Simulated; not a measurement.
Calculated ⁶⁷Zn NMR of the central transition for Zn3WN4

Cell: a computed structure from the Materials Project (it need not be an observed phase).

Space group Pmn2_1 (No. 31); a = 6.5230, b = 5.6433, c = 5.3221 Å.

| site | Wyckoff | site symmetry | x | y | z |
| --- | --- | --- | --- | --- | --- |
| Zn1 | 4b | 1 | 0.2514 | 0.8325 | 0.7307 |
| Zn5 | 2a | m.. | 0.0000 | 0.3332 | 0.7297 |
| W | 2a | m.. | 0.0000 | 0.6702 | 0.2293 |
| N9 | 4b | 1 | 0.7629 | 0.8268 | 0.1132 |
| N13 | 2a | m.. | 0.0000 | 0.3565 | 0.1127 |
| N15 | 2a | m.. | 0.0000 | 0.6711 | 0.5798 |

One atom of each set is listed.

The numbers come from a DFT calculation (PBE, plane waves and PAW, scalar-relativistic, 420 eV cutoff, Γ-centred 5×5×5 k-points, Fermi–Dirac smearing 0.02 eV).

⁶⁷Zn has I = 5/2 and Q = 122.0 mb (Pyykkö 2018); at 7.05 T its Larmor frequency is ν₀ = 18.8 MHz. Only the quadrupole interaction is simulated: positions count from each site's isotropic chemical shift, and shift anisotropy, dipolar and J coupling are left out.

(1) Simulate the second-order pattern (static powder, Gaussian broadening 6 kHz) of site Zn5 (4 N at 2.03–2.07 Å; also 1 N at 3.29 Å).

Answers

(1) The calculation gives C_Q = 5.97 MHz and η = 0.76, so ν_Q = 0.896 MHz and the centre of gravity lies at -719 ppm (-13.5 kHz).

```json
{"offset (kHz)": "-72.1", "height": "1"}
{"offset (kHz)": "-67.3", "height": "14"}
{"offset (kHz)": "-62.4", "height": "33"}
{"offset (kHz)": "-57.6", "height": "37"}
{"offset (kHz)": "-52.8", "height": "39"}
{"offset (kHz)": "-48.0", "height": "41"}
{"offset (kHz)": "-43.1", "height": "43"}
{"offset (kHz)": "-38.3", "height": "46"}
{"offset (kHz)": "-33.5", "height": "49"}
{"offset (kHz)": "-28.6", "height": "54"}
{"offset (kHz)": "-23.8", "height": "59"}
{"offset (kHz)": "-19.0", "height": "68"}
{"offset (kHz)": "-14.1", "height": "82"}
{"offset (kHz)": "-9.3", "height": "100"}
{"offset (kHz)": "-4.5", "height": "93"}
{"offset (kHz)": "0.3", "height": "90"}
{"offset (kHz)": "5.2", "height": "97"}
{"offset (kHz)": "10.0", "height": "85"}
{"offset (kHz)": "14.8", "height": "50"}
{"offset (kHz)": "19.7", "height": "38"}
{"offset (kHz)": "24.5", "height": "34"}
{"offset (kHz)": "29.3", "height": "29"}
{"offset (kHz)": "34.1", "height": "12"}
{"offset (kHz)": "39.0", "height": "1"}
```

The run took 85 s of wall time (85 s of CPU time) and 0.64 GiB at its peak, on 1 thread of Arm Neoverse V1 (aarch64; 8 cores open to the job, memory cap 2.5 GiB, no GPU), a shared host with a load of 0.6 a core.
